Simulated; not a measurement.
ScAl3C3: a ladder of calculations

Cell of run 1: a Materials Project structure (computed, not necessarily an observed phase), atoms as given.

```yaml
crystal:
  lattice:
    - [3.34517, 0.00000, 0.00000]
    - [-1.67258, 2.89700, 0.00000]
    - [0.00000, 0.00000, 16.72259]
  atoms:
    - { symbol: Sc, position: [0.00000, 0.00000, 0.00000] }
    - { symbol: Sc, position: [0.00000, 0.00000, 0.50000] }
    - { symbol: Al, position: [0.33333, 0.66667, 0.37024] }
    - { symbol: Al, position: [0.66667, 0.33333, 0.62976] }
    - { symbol: Al, position: [0.66667, 0.33333, 0.87024] }
    - { symbol: Al, position: [0.33333, 0.66667, 0.75000] }
    - { symbol: Al, position: [0.33333, 0.66667, 0.12976] }
    - { symbol: Al, position: [0.66667, 0.33333, 0.25000] }
    - { symbol: C, position: [0.33333, 0.66667, 0.25000] }
    - { symbol: C, position: [0.66667, 0.33333, 0.75000] }
    - { symbol: C, position: [0.66667, 0.33333, 0.41273] }
    - { symbol: C, position: [0.33333, 0.66667, 0.91273] }
    - { symbol: C, position: [0.66667, 0.33333, 0.08727] }
    - { symbol: C, position: [0.33333, 0.66667, 0.58727] }
```

Atom numbers follow the list; atoms alike are taken as one site, whose name carries the number of the first.

All runs are DFT with the program (plane waves and PAW, scalar-relativistic unless spin–orbit coupling is named, Γ-centred meshes, Fermi–Dirac smearing where given) in this cell.

Run 1: PBE, atoms as given; 420 eV, 11×11×2 k-points, smearing 0.05 eV.
Run 2: r2SCAN, atoms as given; 500 eV, 11×11×2 k-points, smearing 0.05 eV.
Run 3: PBE, atoms as given; 550 eV, 11×11×2 k-points, smearing 0.05 eV.

Problem. What does each run give, and what moves the gradients most?

Solution. 

```json
{"run": "1", "Sc V_zz (η)": "-0.034 (0.00)", "Al3 V_zz (η)": "-0.33 (0.00)", "C11 V_zz (η)": "0.16 (0.00)"}
{"run": "2", "Sc V_zz (η)": "-0.19 (0.00)", "Al3 V_zz (η)": "-0.35 (0.00)", "C11 V_zz (η)": "0.18 (0.00)"}
{"run": "3", "Sc V_zz (η)": "-0.034 (0.00)", "Al3 V_zz (η)": "-0.33 (0.00)", "C11 V_zz (η)": "0.16 (0.00)"}
```

V_zz in 10²¹ V/m²; 3 of the 5 sets of like atoms are followed. Against run 1, the gradient tensors on these sites move by at most 0.15 in run 2 (Sc), 0.00 in run 3. Taken one at a time, the functional (r2SCAN with its higher cutoff) moves the tensors on these sites by up to 0.15 (largest principal value of the change, on Sc), the cutoff by 0.00.

Semilocal functionals make gaps too small and can close them, so the real compound need not be a metal. With these PAW files V_zz is typically within 2 to 3 % of all-electron values, but misses above 10 % occur on Al. In run 2 the gap is small for the k-mesh or the smearing, and small gradients can still move by 0.1 × 10²¹ V/m² or more. In runs 1, 3 there is no gap above 0.1 eV, so the gradients can move by 10 % or more with the k-mesh.

Cost: 3 timed runs behind this (inputs of 14 atoms) needed 20 to 42 s of wall time each, on one thread of Arm Neoverse V1. Launch command: `dft run input.yaml --threads 1 --pin off --max-ram 2560MiB --backend cpu --events-out ev --progress --plain --runs-dir out`. The hosts were shared with other jobs. The program was a development build.
